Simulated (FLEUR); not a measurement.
## HgS: band structure with AM05

HgS:

```xyz
2
Lattice="0.0000 2.7908 2.7908 2.7908 0.0000 2.7908 2.7908 2.7908 0.0000" Properties=species:S:1:pos:R:3 pbc="T T T"
Hg    0.0000    0.0000    0.0000
S     2.7908    2.7908    2.7908
```

Measurements of this composition are mostly on another form, of space group No. 152.

- Program: FLEUR MaX-R8.1 (later development tree)
- Task: band structure
- Functional: AM05
- Potentials or basis: all-electron
- Basis: FLAPW
- Kmax: 4.28 1/bohr
- k mesh: 8 × 8 × 8
- Occupations: fermi-dirac, width 0.05 eV
- Spin: no spin polarisation
- Gmax: 13.3 1/bohr
- Muffin-tin radii: Hg 2.6, S 2.29 bohr
- lmax: Hg 10, S 9
- Local orbitals a species: Hg 5, S 4
- Max iterations: 60
- Mixing factor: 0.05
- Mixer: Anderson
- Mixer history: 15
- Density convergence: 1e-05 me/bohr^3

```json
{"Band gap along the path": "none (metal or under the smearing width)", "Valence electrons inside the program's atomic spheres": "Hg 18.37; S 4.63 (radii Hg 2.6, S 2.29 bohr)"}
```

Levels at the corners of the path, in eV from the Fermi level:
| point | band 10 | band 11 | band 12 | band 13 | band 14 | band 15 | band 16 | band 17 |
| --- | --- | --- | --- | --- | --- | --- | --- | --- |
| Γ | -6.19 | -1.24 | -1.24 | -1.24 | -0.93 | 9.48 | 9.48 | 9.48 |
| X | -5.18 | -4.35 | -2.47 | -2.47 | -1.71 | 6.62 | 8.90 | 10.45 |
| W | -5.36 | -3.63 | -3.25 | -3.25 | 2.12 | 6.24 | 7.29 | 7.29 |
| K | -5.55 | -4.08 | -3.63 | -1.49 | 0.78 | 6.31 | 7.92 | 8.34 |
| Γ | -6.19 | -1.24 | -1.24 | -1.24 | -0.93 | 9.48 | 9.48 | 9.48 |
| L | -5.86 | -4.86 | 0.11 | 0.11 | 3.10 | 4.68 | 5.53 | 5.53 |
| U | -5.55 | -4.08 | -3.63 | -1.49 | 0.78 | 6.31 | 7.92 | 8.34 |
| W | -5.36 | -3.63 | -3.25 | -3.25 | 2.12 | 6.24 | 7.29 | 7.29 |
| L | -5.86 | -4.86 | 0.11 | 0.11 | 3.10 | 4.68 | 5.53 | 5.53 |
| K | -5.55 | -4.08 | -3.63 | -1.49 | 0.78 | 6.31 | 7.92 | 8.34 |
| U | -5.55 | -4.08 | -3.63 | -1.49 | 0.78 | 6.31 | 7.92 | 8.34 |
| X | -5.18 | -4.35 | -2.47 | -2.47 | -1.71 | 6.62 | 8.90 | 10.45 |

Core levels (eV from the Fermi level):
```csv
atom,levels
1 Hg,"1s1/2 -82983.7, 2s1/2 -14693.9, 2p1/2 -14098.1, 2p3/2 -12152.3, 3s1/2 -3483.5, 3p1/2 -3215.3, 3p3/2 -2784.4, 4s1/2 -762.4, 3d3/2 -2340.6, 3d5/2 -2248.2, 4p1/2 -647.6, 4p3/2 -543.3, 4d3/2 -355.7, 4d5/2 -336.3, 4f5/2 -94.6, 4f7/2 -90.4"
2 S,"1s1/2 -2391.4, 2s1/2 -204.7, 2p1/2 -150.8, 2p3/2 -149.6"
```

Wall time 37 s on 1 thread of Arm Neoverse V2, with other jobs on the host, peak memory 0.07 GiB.

Caveat: spin-orbit coupling is left out, which moves the levels of the heavy elements.
